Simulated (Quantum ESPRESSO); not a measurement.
# CaSi2: zone-centre phonons under several settings

```
Ca Si
1.0
     3.85000    0.00000    0.00000
    -1.92500    3.33420    0.00000
     0.00000    0.00000    5.20000
Ca Si
1 2
Direct
  0.00000 0.00000 0.00000
  0.66667 0.33333 0.60000
  0.33333 0.66667 0.40000
```

Measurements of this composition are mostly on another form, of space group No. 166.

All runs used Quantum ESPRESSO 7.5; k mesh 8 × 8 × 5; relaxed cell; no spin polarisation.

```tsv
level	potentials	cutoff (eV)	occupations	volume (Å³/atom)	pressure (GPa)	lowest optical mode without the field (cm⁻¹)	highest optical mode without the field (cm⁻¹)
LDA	JTH 2.0 LDA	490	cold, width 0.2 eV	?	-0.1	?	?
PBEsol	GBRV 1.5 PBEsol	612	cold, width 0.2 eV	20.80	0.0	186	442
PBE	JTH 2.0 PBE	490	methfessel-paxton, width 0.272 eV	21.50	0.0	174	427
```

**Question.** What stands in the row left open?

**Answer.** Volume 20.11 Å³/atom; lowest optical mode without the field 195 cm⁻¹; highest optical mode without the field 449 cm⁻¹.

Caveats: the mesh is thin for the phonons of a metal; the cutoff is low for these files, which shifts pressure and relaxed volume (some runs).

For the row left open. Caveat: the mesh is thin for the phonons of a metal; the cutoff is low for these files, which shifts pressure and relaxed volume.

Wall time of the runs: PBE phonon run, 9.2 min on one thread of Arm Neoverse V2; LDA phonon run, 9.7 min on one thread of Arm Neoverse V1; PBEsol phonon run, 10 min on one thread of Arm Neoverse V2. Each time covers all that its run computed. The hosts were shared with other jobs.
